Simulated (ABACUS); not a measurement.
# InP (P6_3mc) in ABACUS: further runs, part 2 of 2

ABACUS 3.10.1. The steps go on from the part before.

## Step 3: Equation of state, PBE, 24.18 Å³/atom (volume scaled by 0.94)

The input, INPUT:

```
INPUT_PARAMETERS
suffix              InP
calculation         scf
basis_type          lcao
pseudo_dir          ./
orbital_dir         ./
symmetry            1
dft_functional      pbe
ecutwfc             100
pseudo_rcut         10
nspin               1
nbands              32
ks_solver           genelpa
smearing_method     fd
smearing_sigma      0.00367493
scf_thr             1e-07
scf_nmax            100
mixing_type         broyden
mixing_beta         0.7
cal_force           1
cal_stress          1
out_mul             1
```

The input, STRU:

```
ATOMIC_SPECIES
In 114.8180 In.upf
P 30.9738 P.upf

NUMERICAL_ORBITAL
In_confined-atom_8au_2s2p1d.orb
P_confined-atom_7au_1s1p.orb

LATTICE_CONSTANT
1.8897261246

LATTICE_VECTORS
4.0830232956 0.0000000000 0.0000000000
-2.0415116477 3.5360018982 0.0000000000
0.0000000000 0.0000000000 6.7003592563

ATOMIC_POSITIONS
Cartesian

In
0.0
2
-0.0000000001 2.3573345989 0.0013149455 1 1 1
2.0415116480 1.1786672993 3.3514945737 1 1 1

P
0.0
2
-0.0000000001 2.3573345989 2.5113264760 1 1 1
2.0415116480 1.1786672993 5.8615061041 1 1 1
```

The input, KPT:

```
K_POINTS
0
Gamma
6 6 4 0 0 0
```

Potentials or basis: PseudoDojo NC SR 0.5 PBE stringent, SZ LCAO (the cutoffs set its grid).

Command:

```
OMP_NUM_THREADS=1 mpirun -np 4 abacus > log
```

running log:

```text
ABACUS v3.10.1

               Atomic-orbital Based Ab-initio Computation at UStc

 ------------------------------------------------------------------------------------

 READING GENERAL INFORMATION
                           global_out_dir = OUT.InP/
                           global_in_card = INPUT
                               pseudo_dir = ./
                              orbital_dir = ./
                                    DSIZE = 4
                                    GSIZE = 1

 READING UNITCELL INFORMATION
                                    ntype = 2
                  lattice constant (Bohr) = 1.88973
              lattice constant (Angstrom) = 1

 READING ATOM TYPE 1
                               atom label = In
[... 568 lines left out ...]
      32        17.9585    7.85490e-75

[... levels at 15 further k points ...]

 correction force for each atom along direction 1 is -0.00269466
 correction force for each atom along direction 2 is 0.000766129
 correction force for each atom along direction 3 is 2.84600e-07
------------------------------------------------------------------------------------------
 TOTAL-FORCE (eV/Angstrom)
------------------------------------------------------------------------------------------
                       In1         0.0000000000         0.0000000000         0.0302959187
                       In2         0.0000000000         0.0000000000         0.0302959187
                        P1         0.0000000000         0.0000000000        -0.0302959187
                        P2         0.0000000000         0.0000000000        -0.0302959187
------------------------------------------------------------------------------------------

----------------------------------------------------------------
 TOTAL-STRESS (KBAR)
----------------------------------------------------------------
       112.1398971871        -0.0000000032         0.0000000000
        -0.0000000032       112.1398971892         0.0000000000
         0.0000000000         0.0000000000       109.5787553873
----------------------------------------------------------------
 TOTAL-PRESSURE: 111.286183 KBAR

 --------------------------------------------
 !FINAL_ETOT_IS -11229.9349295958145376 eV
 --------------------------------------------
```

stdout:

```text
ABACUS v3.10.1

4,Local thread limit: 96
               Atomic-orbital Based Ab-initio Computation at UStc

[... 36 lines left out ...]
 TOTAL-STRESS (KBAR)
----------------------------------------------------------------
       112.1398971871        -0.0000000032         0.0000000000
        -0.0000000032       112.1398971892         0.0000000000
         0.0000000000         0.0000000000       109.5787553873
----------------------------------------------------------------
 TOTAL-PRESSURE: 111.286183 KBAR
```

mulliken.txt:

```text
 0
CALCULATE THE MULLIkEN ANALYSIS FOR EACH ATOM
 Total charge:	52
Decomposed Mulliken populations
[... 39 lines left out ...]
py                                     1              0.4820
SUM OVER M                                            1.4328
SUM OVER M+Zeta                                       7.4327

dz^2                                   0              1.9964
dxz                                    0              1.9981
dyz                                    0              1.9981
dx^2-y^2                               0              1.9976
dxy                                    0              1.9968
SUM OVER M                                            9.9870
SUM OVER M+Zeta                                       9.9870

SUM OVER M+Zeta+L                                    20.5630

Total Charge on atom:                 In             20.5630
[... 27 lines left out ...]
SUM OVER M+Zeta+L                                     5.4397

Total Charge on atom:                  P              5.4397
```

Hardware: 4 MPI ranks of Intel Xeon Platinum 8259CL at 2.50GHz (Skylake/Cascade Lake), shared host.

The run converged, but some of its settings lie outside the range that counts as converged, so its numbers aren't taken as properties of the crystal.

What came out:

* Free energy: -11229.9349 eV
* Pressure: 11.1 GPa
* Largest force: 0.030 eV/Å
* Band gap on the k mesh: 1.30 eV, direct
* Mulliken charges: In +0.44; P -0.44 e

Caveat: the atomic orbitals were generated for these runs and aren't a published set; Mulliken charges move with the basis; spin-orbit coupling is left out, which moves the levels of the heavy elements; the basis of atomic orbitals isn't converged, which shifts pressures, moduli and gaps.

## Step 4: Equation of state, PBE, 25.21 Å³/atom (volume scaled by 0.98)

INPUT is that of step 3.

The input, STRU:

```
ATOMIC_SPECIES
In 114.8180 In.upf
P 30.9738 P.upf

NUMERICAL_ORBITAL
In_confined-atom_8au_2s2p1d.orb
P_confined-atom_7au_1s1p.orb

LATTICE_CONSTANT
1.8897261246

LATTICE_VECTORS
4.1401359134 0.0000000000 0.0000000000
-2.0700679567 3.5854628761 0.0000000000
0.0000000000 0.0000000000 6.7940827132

ATOMIC_POSITIONS
Cartesian

In
0.0
2
-0.0000000002 2.3903085842 0.0013333387 1 1 1
2.0700679569 1.1951542919 3.3983746953 1 1 1

P
0.0
2
-0.0000000002 2.3903085842 2.5464544728 1 1 1
2.0700679569 1.1951542919 5.9434958294 1 1 1
```

KPT is that of step 3.

Command:

```
OMP_NUM_THREADS=1 mpirun -np 4 abacus > log
```

Hardware: 4 MPI ranks of Intel Xeon Platinum 8259CL at 2.50GHz (Skylake/Cascade Lake), shared host.

These settings aren't checked as converged: the numbers below hold their error.

What came out:

```
Free energy            : -11230.1707 eV
Pressure               : 7.4 GPa
Largest force          : 0.018 eV/Å
Band gap on the k mesh : 0.99 eV, direct
Mulliken charges       : In +0.43, +0.42; P -0.42, -0.43 e
```

Caveat: the atomic orbitals were generated for these runs and aren't a published set; Mulliken charges move with the basis; spin-orbit coupling is left out, which moves the levels of the heavy elements; the basis of atomic orbitals isn't converged, which shifts pressures, moduli and gaps.

## Step 5: Equation of state, PBE, 26.24 Å³/atom (volume scaled by 1.02)

INPUT is that of step 4.

The input, STRU:

```
ATOMIC_SPECIES
In 114.8180 In.upf
P 30.9738 P.upf

NUMERICAL_ORBITAL
In_confined-atom_8au_2s2p1d.orb
P_confined-atom_7au_1s1p.orb

LATTICE_CONSTANT
1.8897261246

LATTICE_VECTORS
4.1957148396 0.0000000000 0.0000000000
-2.0978574197 3.6335956381 0.0000000000
0.0000000000 0.0000000000 6.8852893376

ATOMIC_POSITIONS
Cartesian

In
0.0
2
-0.0000000001 2.4223970922 0.0013512380 1 1 1
2.0978574200 1.2111985459 3.4439959068 1 1 1

P
0.0
2
-0.0000000001 2.4223970922 2.5806391489 1 1 1
2.0978574200 1.2111985459 6.0232838177 1 1 1
```

KPT is that of step 4.

Command:

```
OMP_NUM_THREADS=1 mpirun -np 4 abacus > log
```

4 MPI ranks of Intel Xeon Platinum 8259CL at 2.50GHz (Skylake/Cascade Lake), shared host.

The run converged, but some of its settings lie outside the range that counts as converged, so its numbers aren't taken as properties of the crystal.

What came out:

```
Free energy            : -11230.3193 eV
Pressure               : 4.3 GPa
Largest force          : 0.008 eV/Å
Band gap on the k mesh : 0.70 eV, direct
Mulliken charges       : In +0.41; P -0.41 e
```

Caveat: the atomic orbitals were generated for these runs and aren't a published set; Mulliken charges move with the basis; spin-orbit coupling is left out, which moves the levels of the heavy elements; the basis of atomic orbitals isn't converged, which shifts pressures, moduli and gaps.

## Step 6: Equation of state, PBE, 27.27 Å³/atom (volume scaled by 1.06)

INPUT is that of step 5.

The input, STRU:

```
ATOMIC_SPECIES
In 114.8180 In.upf
P 30.9738 P.upf

NUMERICAL_ORBITAL
In_confined-atom_8au_2s2p1d.orb
P_confined-atom_7au_1s1p.orb

LATTICE_CONSTANT
1.8897261246

LATTICE_VECTORS
4.2498590674 0.0000000000 0.0000000000
-2.1249295336 3.6804859148 0.0000000000
0.0000000000 0.0000000000 6.9741415806

ATOMIC_POSITIONS
Cartesian

In
0.0
2
-0.0000000001 2.4536572767 0.0013686753 1 1 1
2.1249295339 1.2268286381 3.4884394656 1 1 1

P
0.0
2
-0.0000000001 2.4536572767 2.6139413916 1 1 1
2.1249295339 1.2268286381 6.1010121819 1 1 1
```

KPT is that of step 5.

Potentials or basis: PseudoDojo NC SR 0.5 PBE stringent, SZ LCAO (the cutoffs set its grid).

Command:

```
OMP_NUM_THREADS=1 mpirun -np 4 abacus > log
```

Hardware: 4 MPI ranks of Intel Xeon Platinum 8259CL at 2.50GHz (Skylake/Cascade Lake), shared host.

These settings aren't checked as converged: the numbers below hold their error.

What came out:

```
Free energy            : -11230.3977 eV
Pressure               : 1.9 GPa
Band gap on the k mesh : 0.43 eV, direct
Mulliken charges       : In +0.40; P -0.40 e
```

Caveat: the atomic orbitals were generated for these runs and aren't a published set; Mulliken charges move with the basis; spin-orbit coupling is left out, which moves the levels of the heavy elements; the basis of atomic orbitals isn't converged, which shifts pressures, moduli and gaps.

## Step 7: Equation of state, PBE

Potentials or basis: PseudoDojo NC SR 0.5 PBE stringent, SZ LCAO (the cutoffs set its grid).

This step only gathers the single runs of the series.

These settings aren't checked as converged: the numbers below hold their error.

Results:

| Property | Result |
| --- | --- |
| Equilibrium volume | 28.23 Å³/atom (rough: see the caveat) |
| Bulk modulus at fixed shape and positions | 50 GPa (rough) |

Caveat: the atomic orbitals were generated for these runs and aren't a published set; the minimum lies near or beyond the end of the volumes run; the cell was scaled at fixed shape and fractional positions, which overstates the stiffness of a crystal with free parameters, most of all of layers and chains; the basis of atomic orbitals isn't converged, which shifts pressures, moduli and gaps.
